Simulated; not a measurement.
# LaRuSi (LaSiRu-type): how the settings move a single-point run

Question: which choices in the input matter for LaRuSi (LaSiRu-type)?

Computed with an electronic-structure code (reference: DFT PBE, scalar-relativistic, plane waves, PAW, unless a step's input says otherwise).

## Step 1: The starting structure

The structure is tetragonal, space group P4/nmm (No. 129). Conventional cell: a = 4.253 Å, b = 4.253 Å, c = 7.181 Å, α = 90.00°, β = 90.00°, γ = 90.00°. La (site symmetry 4mm) is surrounded by 4 Ru at 3.11 Å and 5 Si at 3.20 to 3.46 Å. Si (site symmetry 4mm) is surrounded by 4 Ru at 2.44 Å and 5 La at 3.20 to 3.46 Å. Ru (site symmetry -4m2) has 4 Si at 2.44 Å as nearest neighbours.

As a file:

```xyz
6
Lattice="4.2531 0.0000 0.0000 0.0000 4.2531 0.0000 0.0000 0.0000 7.1810" Properties=species:S:1:pos:R:3 pbc="T T T"
La    2.1265    0.0000    4.9113
La    0.0000    2.1265    2.2697
Si    2.1265    0.0000    1.1878
Si    0.0000    2.1265    5.9932
Ru    0.0000    0.0000    0.0000
Ru    2.1265    2.1265    0.0000
```

## Step 2: Baseline

input.yaml reads:

```yaml
crystal:
  lattice:
    - [4.2530565164, 0.0, 0.0]
    - [0.0, 4.2530565164, 0.0]
    - [0.0, 0.0, 7.1810227172]
  atoms:
    - { symbol: La, position: [0.5, 0.0, 0.6839251089] }
    - { symbol: La, position: [0.0, 0.5, 0.3160748911] }
    - { symbol: Si, position: [0.5, 0.0, 0.1654047687] }
    - { symbol: Si, position: [0.0, 0.5, 0.8345952313] }
    - { symbol: Ru, position: [0.0, 0.0, 0.0] }
    - { symbol: Ru, position: [0.5, 0.5, 0.0] }
basis:
  ecutwfc: 420
  ecutrho_ratio: 4
kpoints:
  mp_grid: { grid: [8, 8, 4] }
  band_path:
    path:
      - [[0.0, 0.0, 0.0], [0.0, 0.5, 0.0], [0.5, 0.5, 0.0], [0.0, 0.0, 0.0], [0.0, 0.0, 0.5], [0.0, 0.5, 0.5], [0.5, 0.5, 0.5], [0.0, 0.0, 0.5]]
      - [[0.0, 0.5, 0.0], [0.0, 0.5, 0.5]]
      - [[0.5, 0.5, 0.0], [0.5, 0.5, 0.5]]
    npoints: 14
hamiltonian:
  xc: pbe
scf:
  occupations: { method: gaussian, width: 0.05 }
  n_extra_bands: 26
output:
  forces: true
  stress: true
  eigenvalues: true
  populations: true
  hubbard: { sites: [{ species: La, l: f }] }
  dos: { projected: true, de: 0.02, nscf_kmesh: { grid: [12, 12, 6] } }
  bader: true
  write_density: true
  write_potential: true
  elf: true
  volumetric_format: npy
```

On the command line:

```sh
$ dft run input.yaml --threads 4 --pin off --max-ram 8192MiB --backend cpu --events-out ev --progress --plain --runs-dir out
```

The main lines of its log:

```text
[...]
Basis set: ecut = 420 eV, 2519 PW (Γ), exchange–correlation on 60×60×96 points (8 copies of the dense FFT grid, shifted against one another)
[...]
k-points: 45 of 256
[...]
SCF iter   1: F=—  HF=-25533.888947 eV  |F-HF|=—  |Δ(HF+E_count)|=         —  Δρ=2.62e-3  dr2=1.35e-2  ethr=1.77e-3  ⟨swp⟩=5.2  Hψ=9172  notcnv=0  defer=234
preconditioner: auto → Kerker (q_TF=auto, 2.412 Å⁻¹)  [metal: Δε(μ)=0.009 eV  Ē_g=9.512 eV  σ=0.050 eV  W_gap=0.10  n_scr=36 (ndim 8)  ℏωp=21.1 eV  f_vac=0.000  D(μ)=3.15/eV (n_scr^D=20)]
SCF iter   2: F=—  HF=-25533.889653 eV  |F-HF|=—  |Δ(HF+E_count)|=   7.07e-4  Δρ=1.51e-3  dr2=4.54e-3  ethr=2.17e-5  ⟨swp⟩=1.8  Hψ=3186  notcnv=0  defer=403
[...]
SCF iter   5: F=—  HF=-25533.889808 eV  |F-HF|=—  |Δ(HF+E_count)|=   9.68e-5  Δρ=1.40e-5  dr2=6.39e-7  ethr=1.44e-8  ⟨swp⟩=2.0  Hψ=2549  notcnv=0  defer=403
SCF iter   6: F=-25533.889808 eV  HF=-25533.889808 eV  |F-HF|=3.50e-8  |Δ(HF+E_count)|=  6.84e-10  Δρ=3.91e-6  dr2=5.57e-8  ethr=1.61e-10  ⟨swp⟩=13.0  Hψ=17684  notcnv=0
[...]
SCF converged after 6 iterations
Free energy (F): -25533.889808 eV
[...]
E sigma→0 (E₀):  -25533.887856 eV
[...]
Fermi energy:    13.191792 eV
[...]
  P = ⅓ Tr σ = -0.0125 GPa (-0.125 kbar)
[...]
```

Run time: 33 s. Hardware: 4 threads of Arm Neoverse V1, shared host; peak memory 0.85 GiB.

## Step 3: The same system, input altered

input.yaml reads:

```yaml
crystal:
  lattice:
    - [4.2530565164, 0.0, 0.0]
    - [0.0, 4.2530565164, 0.0]
    - [0.0, 0.0, 7.1810227172]
  atoms:
    - { symbol: La, position: [0.5, 0.0, 0.6839251089] }
    - { symbol: La, position: [0.0, 0.5, 0.3160748911] }
    - { symbol: Si, position: [0.5, 0.0, 0.1654047687] }
    - { symbol: Si, position: [0.0, 0.5, 0.8345952313] }
    - { symbol: Ru, position: [0.0, 0.0, 0.0] }
    - { symbol: Ru, position: [0.5, 0.5, 0.0] }
basis:
  ecutwfc: 420
  ecutrho_ratio: 4
kpoints:
  mp_grid: { grid: [8, 8, 4] }
hamiltonian:
  xc: pbe
scf:
  occupations: { method: gaussian, width: 0.05 }
  convergence: { dr2_threshold: 0.0001 }
output:
  forces: true
  stress: true
  write_density: true
  write_potential: true
  elf: true
  volumetric_format: npy
```

On the command line:

```sh
$ dft run input.yaml --threads 4 --pin off --max-ram 8192MiB --backend cpu --events-out ev --progress --plain --runs-dir out
```

Log, cut to the lines that bear on the results:

```text
Warning: scf.convergence.dr2_threshold = 1e-4 eV is looser than this run's default, which is 1e-7 eV or tighter. The error in the forces grows as the threshold's square root, so leave the key out unless less accurate forces are enough
Warning: output.stress: scf.convergence.dr2_threshold = 1e-4 eV is looser than the 6e-10 eV advised for a printed stress (1e-10 eV for each atom of the cell: 6). What an SCF threshold leaves in a stress goes as its square root, and in the free energy as the threshold itself, and one [...]
Warning: RAYON_NUM_THREADS=4 ignored (pool sized by the plan → 4); use --threads N
[...]
Pseudopotentials: kind: paw
Pseudopotential: La, paw, valence charge 11, recommended cutoff 420 eV (normal), La.paw
Pseudopotential: Si, paw, valence charge 4, recommended cutoff 420 eV (normal), Si.paw
Pseudopotential: Ru, paw, valence charge 16, recommended cutoff 420 eV (normal), Ru.paw
Functional definition: PBE
[...]
Crystal: 6 atoms, lattice volume = 129.894 Å³
Basis set: ecut = 420 eV, 2519 PW (Γ), exchange–correlation on 60×60×96 points (8 copies of the dense FFT grid, shifted against one another)
Bands: 38, of which v1, the nominal top of the filled ones, is band 31 counted from 1 (30 counted from 0)
Symmetry: 16 space group operations
Space group: P4/nmm (ITA 129), of the structure as read, at distance tolerance 5.1e-5 Å
k-points: 45 of 256
[...]
SCF iter   1: F=—  HF=-25533.887369 eV  |F-HF|=—  |Δ(HF+E_count)|=         —  Δρ=2.71e-3  dr2=1.65e-2  ethr=1.77e-3  ⟨swp⟩=6.0  Hψ=6939  notcnv=0
[...]
SCF iter   6: F=-25533.889808 eV  HF=-25533.889808 eV  |F-HF|=3.87e-7  |Δ(HF+E_count)|=   2.18e-7  Δρ=7.97e-6  dr2=4.45e-7  ethr=4.48e-9  ⟨swp⟩=16.9  Hψ=15001  notcnv=0
[...]
SCF converged after 6 iterations
Free energy (F): -25533.889808 eV
[...]
E sigma→0 (E₀):  -25533.887856 eV
Entropy (-TS):   -0.003904 eV (-0.651 meV/atom)
Fermi energy:    13.191766 eV
[...]
--- Forces (eV/Å), atoms counted from 1 ---
  atom   1  La     0.00000000     0.00000000     0.00199810
  atom   2  La     0.00000000     0.00000000    -0.00199810
  atom   3  Si    -0.00000000     0.00000000    -0.00133999
  atom   4  Si    -0.00000000     0.00000000     0.00133999
  atom   5  Ru     0.00000000     0.00000000     0.00000000
  atom   6  Ru     0.00000000     0.00000000     0.00000000
[...]
--- Stress (GPa, compression-positive) ---
       -0.011144       0.000000       0.000000
        0.000000      -0.011144       0.000000
        0.000000       0.000000      -0.015009
  P = ⅓ Tr σ = -0.0124 GPa (-0.124 kbar)
--- Band table (eV; the first three rows and the last of 45) ---
[...]
```

Run time: 5.6 s. Hardware: 4 threads of Arm Neoverse V1, shared host; peak memory 0.57 GiB.

## Step 4: Can this result be trusted?

This run ends as converged, with warnings (force scf threshold loose, stress scf threshold loose). Its log warns: «scf.convergence.dr2_threshold = 1e-4 eV is looser than this run's default, which is 1e-7 eV or tighter. The error in the forces grows as the threshold's square root ...»

The threshold asked is loose, but the program put off the close and ended at dr2 = 4.4e-7, so little accuracy was lost here.

The way back: delete scf.convergence.dr2_threshold (the default then holds).

Energy and cycle count are those of the reference, so the change (convergence setting) left the result and the number of cycles as they were.

## Step 5: Variant: mp_grid.grid [5, 5, 3], occupations.method methfessel_paxton, occupations.width 0.005

input.yaml reads:

```yaml
crystal:
  lattice:
    - [4.2530565164, 0.0, 0.0]
    - [0.0, 4.2530565164, 0.0]
    - [0.0, 0.0, 7.1810227172]
  atoms:
    - { symbol: La, position: [0.5, 0.0, 0.6839251089] }
    - { symbol: La, position: [0.0, 0.5, 0.3160748911] }
    - { symbol: Si, position: [0.5, 0.0, 0.1654047687] }
    - { symbol: Si, position: [0.0, 0.5, 0.8345952313] }
    - { symbol: Ru, position: [0.0, 0.0, 0.0] }
    - { symbol: Ru, position: [0.5, 0.5, 0.0] }
basis:
  ecutwfc: 420
  ecutrho_ratio: 4
kpoints:
  mp_grid: { grid: [5, 5, 3] }
hamiltonian:
  xc: pbe
scf:
  occupations: { method: methfessel_paxton, width: 0.005 }
output:
  forces: true
  stress: true
```

On the command line:

```sh
$ dft run input.yaml --threads 4 --pin off --max-ram 8192MiB --backend cpu --events-out ev --progress --plain --runs-dir out
```

Log, cut to the lines that bear on the results:

```text
Warning: RAYON_NUM_THREADS=4 ignored (pool sized by the plan → 4); use --threads N
[...]
[... 5 set-up lines as earlier in the session ...]
[...]
Crystal: 6 atoms, lattice volume = 129.894 Å³
Basis set: ecut = 420 eV, 2519 PW (Γ), exchange–correlation on 60×60×96 points (8 copies of the dense FFT grid, shifted against one another)
Bands: 37, of which v1, the nominal top of the filled ones, is band 31 counted from 1 (30 counted from 0)
[... 2 set-up lines as earlier in the session ...]
k-points: 12 of 75
[...]
SCF converged after 7 iterations
Stability not checked: this state was not tested for a lower state beside it, because cold or Methfessel-Paxton smearing, or corrected tetrahedra, fill the levels in a way that the test cannot read (fill_not_monotonic; see scf.lower_state_search)
Free energy (F): -25533.869673 eV
[...]
E sigma→0 (E₀):  -25533.869638 eV
Entropy (-TS):   -0.000141 eV (-0.023 meV/atom)
Fermi energy:    13.245784 eV
[...]
--- Forces (eV/Å), atoms counted from 1 ---
  atom   1  La     0.00000000     0.00000000    -0.00634439
  atom   2  La     0.00000000     0.00000000     0.00634439
  atom   3  Si     0.00000000     0.00000000     0.05130178
  atom   4  Si     0.00000000     0.00000000    -0.05130178
  atom   5  Ru     0.00000000     0.00000000     0.00000000
  atom   6  Ru     0.00000000     0.00000000     0.00000000
[...]
--- Stress (GPa, compression-positive) ---
        0.113531       0.000000       0.000000
        0.000000       0.113531       0.000000
        0.000000       0.000000       0.090257
  P = ⅓ Tr σ = 0.1058 GPa (1.058 kbar)
```

Run time: 1.5 s. Hardware: 4 threads of Arm Neoverse V1, shared host; peak memory 0.48 GiB.

Changing the k-point mesh and smearing moves the energy by +3.0 meV/atom (σ→0 values), and the largest force goes from 0.00 to 0.05 eV/Å. More than one kind of setting changed, and this run alone doesn't tell their shares apart. The variant is not converged in its settings.

## Step 6: Variant: ecutwfc 550 eV, ecutrho_ratio 8, dr2_threshold 1.0e-05

input.yaml reads:

```yaml
crystal:
  lattice:
    - [4.2530565164, 0.0, 0.0]
    - [0.0, 4.2530565164, 0.0]
    - [0.0, 0.0, 7.1810227172]
  atoms:
    - { symbol: La, position: [0.5, 0.0, 0.6839251089] }
    - { symbol: La, position: [0.0, 0.5, 0.3160748911] }
    - { symbol: Si, position: [0.5, 0.0, 0.1654047687] }
    - { symbol: Si, position: [0.0, 0.5, 0.8345952313] }
    - { symbol: Ru, position: [0.0, 0.0, 0.0] }
    - { symbol: Ru, position: [0.5, 0.5, 0.0] }
basis:
  ecutwfc: "550 eV"
  ecutrho_ratio: 8
kpoints:
  mp_grid: { grid: [8, 8, 4] }
hamiltonian:
  xc: pbe
scf:
  occupations: { method: gaussian, width: 0.05 }
  convergence: { dr2_threshold: 1.0e-05 }
output:
  forces: true
  stress: true
```

On the command line:

```sh
$ dft run input.yaml --threads 4 --pin off --max-ram 8192MiB --backend cpu --events-out ev --progress --plain --runs-dir out
```

Log, cut to the lines that bear on the results:

```text
Warning: scf.convergence.dr2_threshold = 1e-5 eV is looser than this run's default, which is 1.29893855683e-7 eV or tighter. The error in the forces grows as the threshold's square root, so leave the key out unless less accurate forces are enough
Warning: output.stress: scf.convergence.dr2_threshold = 1e-5 eV is looser than the 6e-10 eV advised for a printed stress (1e-10 eV for each atom of the cell: 6). What an SCF threshold leaves in a stress goes as its square root, and in the free energy as the threshold itself, and one [...]
Warning: RAYON_NUM_THREADS=4 ignored (pool sized by the plan → 4); use --threads N
[...]
[... 5 set-up lines as earlier in the session ...]
[...]
Crystal: 6 atoms, lattice volume = 129.894 Å³
Basis set: ecut = 550 eV, 3767 PW (Γ), exchange–correlation on 96×96×160 points (8 copies of the dense FFT grid, shifted against one another)
Bands: 37, of which v1, the nominal top of the filled ones, is band 31 counted from 1 (30 counted from 0)
[... 2 set-up lines as earlier in the session ...]
k-points: 45 of 256
[...]
SCF iter   1: F=—  HF=-25533.894197 eV  |F-HF|=—  |Δ(HF+E_count)|=         —  Δρ=2.81e-3  dr2=1.68e-2  ethr=1.77e-3  ⟨swp⟩=6.2  Hψ=6860  notcnv=0
[...]
SCF iter   6: F=-25533.896719 eV  HF=-25533.896719 eV  |F-HF|=2.42e-7  |Δ(HF+E_count)|=   1.03e-7  Δρ=7.23e-6  dr2=2.95e-7  ethr=3.85e-9  ⟨swp⟩=2.3  Hψ=5392  notcnv=0
[...]
SCF converged after 6 iterations
Free energy (F): -25533.896719 eV
[...]
E sigma→0 (E₀):  -25533.894768 eV
Entropy (-TS):   -0.003903 eV (-0.651 meV/atom)
Fermi energy:    13.191505 eV
[...]
--- Forces (eV/Å), atoms counted from 1 ---
  atom   1  La     0.00000000     0.00000000     0.00279890
  atom   2  La     0.00000000     0.00000000    -0.00279890
  atom   3  Si     0.00000000     0.00000000    -0.00274225
  atom   4  Si    -0.00000000     0.00000000     0.00274225
  atom   5  Ru     0.00000000     0.00000000     0.00000000
  atom   6  Ru     0.00000000     0.00000000     0.00000000
[...]
--- Stress (GPa, compression-positive) ---
       -0.021071       0.000000       0.000000
        0.000000      -0.021071       0.000000
        0.000000       0.000000      -0.023147
  P = ⅓ Tr σ = -0.0218 GPa (-0.218 kbar)
```

Wall time 5.3 s (4 threads of Arm Neoverse V1, shared host); peak memory 0.8 GiB.

Changing the cutoff, numerical grids and convergence setting moves the energy by -1.2 meV/atom.

## Step 7: A run with other settings

input.yaml reads:

```yaml
crystal:
  lattice:
    - [4.2530565164, 0.0, 0.0]
    - [0.0, 4.2530565164, 0.0]
    - [0.0, 0.0, 7.1810227172]
  atoms:
    - { symbol: La, position: [0.5, 0.0, 0.6839251089] }
    - { symbol: La, position: [0.0, 0.5, 0.3160748911] }
    - { symbol: Si, position: [0.5, 0.0, 0.1654047687] }
    - { symbol: Si, position: [0.0, 0.5, 0.8345952313] }
    - { symbol: Ru, position: [0.0, 0.0, 0.0] }
    - { symbol: Ru, position: [0.5, 0.5, 0.0] }
basis:
  ecutwfc: 420
  ecutrho_ratio: 4
kpoints:
  mp_grid: { grid: [8, 8, 4] }
hamiltonian:
  xc: pbe
scf:
  occupations: { method: tetrahedron_uncorrected }
  algorithm: direct_min
  convergence: { dr2_threshold: 1.0e-11 }
output:
  forces: true
  stress: true
```

On the command line:

```sh
$ dft run input.yaml --threads 4 --pin off --max-ram 8192MiB --backend cpu --events-out ev --progress --plain --runs-dir out
```

Log:

```text
Error: inconsistent input (scf.algorithm, scf.occupations.method): direct minimisation with tetrahedron occupations — the free energy that is minimised is that of smeared or fixed occupations, and a tetrahedron fill has neither; use a smearing scheme or fixed occupations, or the default algorithm without scf.convergence.dm_fallback
```

Wall time 0.02 s (4 threads of Arm Neoverse V1, shared host); peak memory 0.03 GiB.

## Step 8: Reading the log

The run ended at the input check. It says: «inconsistent input (scf.algorithm, scf.occupations.method): direct minimisation with tetrahedron occupations — the free energy that is minimised is that of smeared or fixed occupations, and a tetrahedron fill has neither ...»

Look at the input: scf.occupations.method is tetrahedron_uncorrected; scf.algorithm is direct_min. Two settings exclude each other.

Remedy: delete scf.algorithm (the default then holds) and set scf.occupations.method to gaussian.

## Step 9: All runs together

| run | ending | energy change | pressure (GPa) | gap (eV) | force (eV/Å) | cycles | time |
| --- | --- | --- | --- | --- | --- | --- | --- |
| reference | converged | 0 | 0.0 | 0.00 | 0.00 | 6 | 33 s |
| 1: dr2_threshold 0.0001 | converged | 0.0 meV/atom | 0.0 | 0.00 | 0.00 | 6 | 5.6 s |
| 2: mp_grid.grid [5, 5, 3], occupations.method methfessel_paxton, occupations.width 0.005 | converged | +3.0 meV/atom (σ→0) | 0.1 | 0.00 | 0.05 | 7 | 1.5 s |
| 3: ecutwfc 550 eV, ecutrho_ratio 8, dr2_threshold 1.0e-05 | converged | -1.2 meV/atom | 0.0 | 0.00 | 0.00 | 6 | 5.3 s |
| 4: occupations.method tetrahedron_uncorrected, scf.algorithm direct_min, dr2_threshold 1.0e-11, width left out | refused | - | - | - | - | - | 0.02 s |

Times don't compare one to one where runs were asked for different outputs or read a saved state (see the inputs); cycles may leave out searches for a lower state.

Residual by cycle in the longest SCF loop of each run; runs are numbered as in the table. The quantity is the density residual dr2, in eV.

| cycle | reference | run 1 | run 2 | run 3 |
| --- | --- | --- | --- | --- |
| 1 | 0.0135 | 0.0165 | 0.0371 | 0.0168 |
| 2 | 0.00454 | 0.00372 | 0.00309 | 0.00356 |
| 3 | 1.5e-4 | 3.4e-4 | 3.7e-4 | 3.8e-4 |
| 4 | 9.0e-6 | 5.4e-5 | 1.5e-5 | 5.8e-5 |
| 5 | 6.4e-7 | 2.8e-6 | 1.4e-6 | 2.4e-6 |
| 6 | 5.6e-8 | 4.4e-7 | 1.3e-7 | 2.9e-7 |
| 7 | - | - | 3.9e-9 | - |

**Reading.** The reference has no spin polarisation; with Ru present, a magnetic state may lie lower. 1 of the 4 altered inputs did not end normally.
